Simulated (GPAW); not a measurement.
# BeTe: equation of state with PW91

BeTe:

```
Te Be
1.0
     0.00000    2.77000    2.77000
     2.77000    0.00000    2.77000
     2.77000    2.77000    0.00000
Te Be
1 1
Direct
  0.75000 0.75000 0.75000
  0.00000 0.00000 0.00000
```

```yaml
Program: GPAW 26.7.0
Task: equation of state
Functional: PW91
Potentials_or_basis: PAW data sets generated in the run's folder for this functional
Cutoff: 800 eV
Basis: pw
k_mesh: 7 × 7 × 7
Occupations: fermi-dirac, width 0.05 eV
Spin: no spin polarisation
Maxiter: 150
Eos_scales: "[0.94, 0.96, 0.98, 1.0, 1.02, 1.04, 1.06]"
```

The equilibrium volume is 22.65 Å³/atom (rough: see the caveat) and the bulk modulus is 57 GPa (rough).

Energy against volume, from the lowest point:
| volume (Å³/atom) | energy (meV/atom) |
| --- | --- |
| 19.979 | 68.78 |
| 20.404 | 46.93 |
| 20.829 | 29.76 |
| 21.254 | 16.85 |
| 21.679 | 7.82 |
| 22.104 | 2.31 |
| 22.529 | 0.00 |

It took 46 s on 1 thread of Intel(R) Xeon(R) 6975P-C (Granite Rapids), with other jobs on the host, peak memory 0.22 GiB.

Caveat: the minimum lies near or beyond the end of the volumes run. Spin-orbit coupling is left out, which matters for the levels of Te.
